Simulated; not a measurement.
## Relaxing CuSi9O18

Theory: DFT PBE, scalar-relativistic, plane waves, PAW. Settings: 420 eV cutoff, 2×2×2 k-mesh, shifted by half a step, Gaussian smearing of 0.01 eV, collinear spin.

What was changed: Cu interstitial, charge +1, atoms relaxed at the host's cell.

The starting moments were lost, and the run ended without a moment.

In a supercell of 28 atoms the defect feels its periodic images.

Command:

```bash
dft run input.yaml --threads 4 --pin off --max-ram 10240MiB --backend cpu --events-out ev --progress --plain --runs-dir out
```

Input:

```yaml
crystal:
  lattice:
    - [-5.0184321845, 0.0, 5.5094999628]
    - [2.5092160922, -4.3460897589, 5.5094999628]
    - [2.5092160922, 4.3460897589, 5.5094999628]
  atoms:
    - { symbol: Si, position: [0.598610045, 0.1326353492, 0.6076378099] }
    - { symbol: Si, position: [0.9460971508, 0.4373051127, 0.9461458819] }
    - { symbol: Si, position: [0.2797461751, 0.7830752527, 0.2628728737] }
    - { symbol: Si, position: [0.1543613768, 0.1413796152, 0.6957268021] }
    - { symbol: Si, position: [0.5007797021, 0.4924047832, 0.0023376437] }
    - { symbol: Si, position: [0.8312036327, 0.8352977946, 0.3431358571] }
    - { symbol: Si, position: [0.2425592597, 0.7031249644, 0.7099701866] }
    - { symbol: Si, position: [0.5933878031, 0.0417381735, 0.0284428511] }
    - { symbol: Si, position: [0.8789181426, 0.3935042002, 0.391619724] }
    - { symbol: O, position: [0.325193034, 0.7239662022, 0.4744464662] }
    - { symbol: O, position: [0.685756561, 0.0606216835, 0.8015952387] }
    - { symbol: O, position: [0.9833885442, 0.3958052319, 0.1625165414] }
    - { symbol: O, position: [0.166599344, 0.9087108275, 0.7738605069] }
    - { symbol: O, position: [0.5056151498, 0.2550369234, 0.0799049442] }
    - { symbol: O, position: [0.8344802457, 0.6061658632, 0.4320132011] }
    - { symbol: O, position: [0.046939845, 0.8756638374, 0.2867492837] }
    - { symbol: O, position: [0.3630492677, 0.1978554633, 0.6923501901] }
    - { symbol: O, position: [0.7125377668, 0.5322329545, 0.9619970845] }
    - { symbol: O, position: [0.026020326, 0.241331486, 0.5278239055] }
    - { symbol: O, position: [0.4271282999, 0.5717989431, 0.8035276051] }
    - { symbol: O, position: [0.7574090885, 0.9071390579, 0.143584588] }
    - { symbol: O, position: [0.6808350835, 0.9487548115, 0.5081381664] }
    - { symbol: O, position: [0.0101357818, 0.2372412891, 0.876046952] }
    - { symbol: O, position: [0.3458769436, 0.5886196493, 0.177426619] }
    - { symbol: O, position: [0.678536706, 0.3198311733, 0.4561252023] }
    - { symbol: O, position: [0.062630042, 0.5968913361, 0.7916551547] }
    - { symbol: O, position: [0.4018800169, 0.9348399049, 0.1084919092] }
    - { symbol: Cu, position: [0.3354076143, 0.171254885, 0.3480725169], spin: 2.0 }
  host:
    lattice:
      - [5.0184321845, 0.0, 0.0]
      - [-2.5092160922, 4.3460897589, 0.0]
      - [0.0, 0.0, 5.5094999628]
    atoms:
      - { symbol: Si, position: [0.0, 0.4764209181, 0.3333333333] }
      - { symbol: Si, position: [0.5235790819, 0.5235790819, 0.0] }
      - { symbol: Si, position: [0.4764209181, 0.0, 0.6666666667] }
      - { symbol: O, position: [0.1583702961, 0.7439649913, 0.5389839625] }
      - { symbol: O, position: [0.5855946952, 0.8416297039, 0.8723172959] }
      - { symbol: O, position: [0.2560350087, 0.4144053048, 0.2056506292] }
      - { symbol: O, position: [0.4144053048, 0.2560350087, 0.7943493708] }
      - { symbol: O, position: [0.8416297039, 0.5855946952, 0.1276827041] }
      - { symbol: O, position: [0.7439649913, 0.1583702961, 0.4610160375] }
total_charge: 1
basis:
  ecutwfc: 420
  xc_grid: 2
kpoints:
  mp_grid: { grid: [2, 2, 2], shift: [0.5, 0.5, 0.5] }
hamiltonian:
  xc: pbe
scf:
  occupations: { method: gaussian, width: 0.01 }
output:
  forces: true
  stress: false
  eigenvalues: true
  populations: true
  charged_corrections:
    defect_position: [0.38888889, 0.05555556, 0.38888889]
    epsilon: [[4.5616, 0.0, 0.0], [0.0, 4.5616, 0.0], [0.0, 0.0, 4.791]]
  write_density: true
  write_potential: true
  elf: true
  volumetric_format: npy
magnetization:
  spin_polarized: true
relax:
  adjacent_minimum: "off"
  f_tol: 0.025
  max_steps: 45
```

F is the free energy.

Steps:

```
step F − F(1) (eV) largest force component (eV/Å)
   1         0.0000                           2.557
   2        -0.5182                           2.044
   3        -1.2245                           0.679
   4        -1.3999                           0.355
   5        -1.4557                           0.076
   6        -1.4568                           0.026
   7        -1.4570                           0.004
```

Relaxed structure:

```yaml
crystal:
  lattice:
    - [-5.01843, 0.00000, 5.50950]
    - [2.50922, -4.34609, 5.50950]
    - [2.50922, 4.34609, 5.50950]
  atoms:
    - { symbol: Si, position: [0.59843, 0.12540, 0.60548] }
    - { symbol: Si, position: [0.94441, 0.44529, 0.94918] }
    - { symbol: Si, position: [0.27655, 0.78455, 0.26746] }
    - { symbol: Si, position: [0.15103, 0.14105, 0.70908] }
    - { symbol: Si, position: [0.50477, 0.49259, 0.00509] }
    - { symbol: Si, position: [0.83080, 0.82589, 0.34750] }
    - { symbol: Si, position: [0.24759, 0.69980, 0.71157] }
    - { symbol: Si, position: [0.58732, 0.03112, 0.03984] }
    - { symbol: Si, position: [0.88636, 0.38718, 0.39620] }
    - { symbol: O, position: [0.32896, 0.72831, 0.47698] }
    - { symbol: O, position: [0.66873, 0.05980, 0.80736] }
    - { symbol: O, position: [0.98644, 0.39684, 0.16478] }
    - { symbol: O, position: [0.17561, 0.90840, 0.77172] }
    - { symbol: O, position: [0.52048, 0.25111, 0.09216] }
    - { symbol: O, position: [0.84421, 0.59438, 0.44521] }
    - { symbol: O, position: [0.04328, 0.87283, 0.29193] }
    - { symbol: O, position: [0.36071, 0.19858, 0.64519] }
    - { symbol: O, position: [0.71296, 0.53929, 0.96283] }
    - { symbol: O, position: [0.05975, 0.23183, 0.50932] }
    - { symbol: O, position: [0.42752, 0.56108, 0.80928] }
    - { symbol: O, position: [0.75514, 0.88947, 0.14831] }
    - { symbol: O, position: [0.67369, 0.94394, 0.50392] }
    - { symbol: O, position: [0.00422, 0.24138, 0.88183] }
    - { symbol: O, position: [0.34897, 0.59121, 0.17854] }
    - { symbol: O, position: [0.69184, 0.30722, 0.46431] }
    - { symbol: O, position: [0.06484, 0.59819, 0.79166] }
    - { symbol: O, position: [0.38865, 0.95195, 0.11606] }
    - { symbol: Cu, position: [0.29183, 0.23553, 0.30142] }
```

The run converged. Time: 3 min on 4 threads of Intel(R) Xeon(R) Processor @ 2.50GHz (Skylake/Cascade Lake), on a shared host, peak memory 1.2 GiB.